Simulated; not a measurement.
# TePt: how the settings move a single-point run

How sensitive is a single-point run of TePt to its settings? A reference run comes first, then two runs with altered input.

The COD entry's cell or inner coordinates are ideal or old and differ from later refinements, so a difference from it is no clean test against experiment.

Program: an electronic-structure code. Level of theory: reference: DFT, PBE, PAW with the program's default frozen-core files, scalar-relativistic. These are calculated values, not measurements.

**1. The system as given**

Symmetry: R-3m, No. 166, trigonal system. The conventional cell has a = 3.963 Å, b = 3.963 Å, c = 19.983 Å, α = 90.00°, β = 90.00°, γ = 120.00°. Around Te (site symmetry 3m) lie 3 Pt at 2.59 Å. Pt (site symmetry 3m) is surrounded by 3 Te at 2.59 Å and 3 Pt at 2.72 Å.

As a file:

```
CELL_PARAMETERS angstrom
1.98157 1.14406 6.66103
-1.98157 1.14406 6.66103
0.00000 -2.28812 6.66103
ATOMIC_POSITIONS crystal
Te 0.59800 0.59800 0.59800
Te 0.40200 0.40200 0.40200
Pt 0.87033 0.87033 0.87033
Pt 0.12967 0.12967 0.12967
```

**2. The reference run**

File input.yaml:

```yaml
crystal:
  lattice:
    - [1.9815661262, 1.1440577364, 6.6610305258]
    - [-1.9815661262, 1.1440577364, 6.6610305258]
    - [0.0, -2.2881154728, 6.6610305258]
  atoms:
    - { symbol: Te, position: [0.598, 0.598, 0.598] }
    - { symbol: Te, position: [0.402, 0.402, 0.402] }
    - { symbol: Pt, position: [0.8703333333, 0.8703333333, 0.8703333333] }
    - { symbol: Pt, position: [0.1296666667, 0.1296666667, 0.1296666667] }
kpoints:
  mp_grid: { grid: [10, 10, 10] }
  band_path:
    path:
      - [0.0, 0.0, 0.0]
      - [0.5, 0.5, 0.5]
      - [0.8136670733, 0.1863329267, 0.5]
      - [0.5, -0.1863329267, 0.1863329267]
      - [0.5, 0.0, 0.0]
      - [0.0, 0.0, 0.0]
      - [0.3431664634, -0.3431664634, 0.0]
      - [0.6568335366, 0.0, 0.3431664634]
      - [0.5, 0.0, 0.5]
    npoints: 14
scf:
  occupations: { method: fermi_dirac, width: 0.03 }
hamiltonian:
  xc: pbe
  pseudopotentials: { kind: paw }
output:
  forces: true
  stress: true
  eigenvalues: true
  efg: { contact_densities: true }
  populations: true
  bader: true
  dos: { projected: true, de: 0.2, e_range: [-14, 8] }
  write_density: true
  write_potential: true
  elf: true
  volumetric_format: npy
```

Started as:

```sh
> dft run input.yaml --threads 1 --pin off --max-ram 4096MiB --backend cpu --events-out ev --progress --plain --runs-dir out
```

**3. Changing settings: symmetry.detect false**

input.yaml, as its differences from that of step 2:

```diff
@@ -10,2 +10,3 @@
     - { symbol: Pt, position: [0.1296666667, 0.1296666667, 0.1296666667] }
+  symmetry: { detect: false }
 kpoints:
@@ -35,7 +36 @@
   populations: true
-  bader: true
-  dos: { projected: true, de: 0.2, e_range: [-14, 8] }
-  write_density: true
-  write_potential: true
-  elf: true
-  volumetric_format: npy
```

**4. Changing settings: mp_grid.shift [0.5, 0.5, 0.5], preconditioner resta, ecutwfc 700 eV**

input.yaml, as its differences from that of step 2:

```diff
@@ -11,3 +11,3 @@
 kpoints:
-  mp_grid: { grid: [10, 10, 10] }
+  mp_grid: { grid: [10, 10, 10], shift: [0.5, 0.5, 0.5] }
   band_path:
@@ -26,2 +26,3 @@
   occupations: { method: fermi_dirac, width: 0.03 }
+  mixing: { preconditioner: resta }
 hamiltonian:
@@ -35,4 +36,2 @@
   populations: true
-  bader: true
-  dos: { projected: true, de: 0.2, e_range: [-14, 8] }
   write_density: true
@@ -41 +40,3 @@
   volumetric_format: npy
+basis:
+  ecutwfc: "700 eV"
```

Before running it: what results should come out? Wanted: for each run, ending; energy change; pressure; gap; force.

As calculated:

```csv
run,ending,energy change,pressure (GPa),gap (eV),force (eV/Å),cycles,time
reference,converged,0,5.0,0.00,0.36,6,60 s
1: symmetry.detect false,converged,0.0 meV/atom,5.0,0.00,0.36,6,2.9 min
"2: mp_grid.shift [0.5, 0.5, 0.5], preconditioner resta, ecutwfc 700 eV",converged,-1.8 meV/atom,5.0,0.00,0.36,7,56 s
```

Times don't compare one to one where runs were asked for different outputs or read a saved state (see the inputs); cycles may leave out searches for a lower state.

Residual by cycle in the longest SCF loop of each run; runs are numbered as in the table. The quantity is the density residual dr2, in eV.

```csv
cycle,reference,run 1,run 2
1,0.0181,0.0181,0.0175
2,0.00718,0.00716,0.0312
3,3.7e-4,3.7e-4,0.00908
4,1.5e-5,1.5e-5,0.00116
5,1.9e-6,1.8e-6,2.9e-5
6,5.4e-8,5.5e-8,6.1e-7
7,-,-,7.8e-8
```

Of the converged runs whose energies compare with the reference's, «mp_grid.shift [0.5, 0.5, 0.5], preconditioner resta, ecutwfc 700 eV» moves the energy most (-1.8 meV/atom) and «symmetry.detect false» least (0.0 meV/atom).

Time and hardware: 3 timed runs behind this (inputs of 4 atoms) took 56 s to 2.9 min of wall time each, on one thread of Arm Neoverse V2. The hosts were shared with other jobs. The program was a development build.
